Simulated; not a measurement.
Crystal: SbAs.

```
Sb As
1.0
     2.01275    1.16206    3.61233
    -2.01275    1.16206    3.61233
     0.00000   -2.32412    3.61233
Sb As
1 1
Direct
  0.50000 0.50000 0.50000
  0.00000 0.00000 0.00000
```

Measurements of this composition are mostly on another form, of space group No. 160.

| Item | Value |
| --- | --- |
| Program | unnamed code |
| Task | single point |
| Functional | PBE |
| Potentials or basis | built-in PAW |
| Cutoff | 420 eV (not typed: the program's choice for these potentials) |
| k mesh | 8 × 8 × 8 |
| Occupations | fermi-dirac, width 0.05 eV |
| Spin | no spin polarisation |

On this cell: pressure -1.2 GPa; largest force under 0.003 eV/Å; band gap on the k mesh none (metal or under the smearing width).

The same run follows on a disturbed copy (atoms moved at random, drawn with an rms of 0.05 Å):

```
Sb As
1.0
     2.01275    1.16206    3.61233
    -2.01275    1.16206    3.61233
     0.00000   -2.32412    3.61233
Sb As
1 1
Direct
  0.48957 0.49832 0.50457
  0.99150 0.00941 0.00433
```

Task: What does the disturbed cell give?

Result: The energy (extrapolated to zero smearing) moves by -3.6 meV/atom; pressure -1.1 GPa; largest force 0.273 eV/Å; band gap on the k mesh none (metal or under the smearing width).

Forces on the atoms (eV/Å):
```
Sb   0.045 -0.038 -0.266
As  -0.045  0.038  0.266
```

Stress tensor (GPa, compression positive):
```
 0.13 -0.03 -0.06
-0.03  0.10  0.05
-0.06  0.05 -3.60
```

The energy falls, though the first cell shows no forces: that form is unstable against this distortion, unless noise or another electronic state is at work.

Of two timed runs behind this (PBE single point; inputs of 2 atoms), the shorter took 3.3 s of wall time and the longer 27 s, on one thread of Intel Xeon at 2.3 GHz. Launch command: `dft run input.yaml --threads 1 --pin off --max-ram 3584MiB --backend cpu --events-out ev --progress --plain --runs-dir out`. The hosts were shared, so the times are rough. The program was a development build.
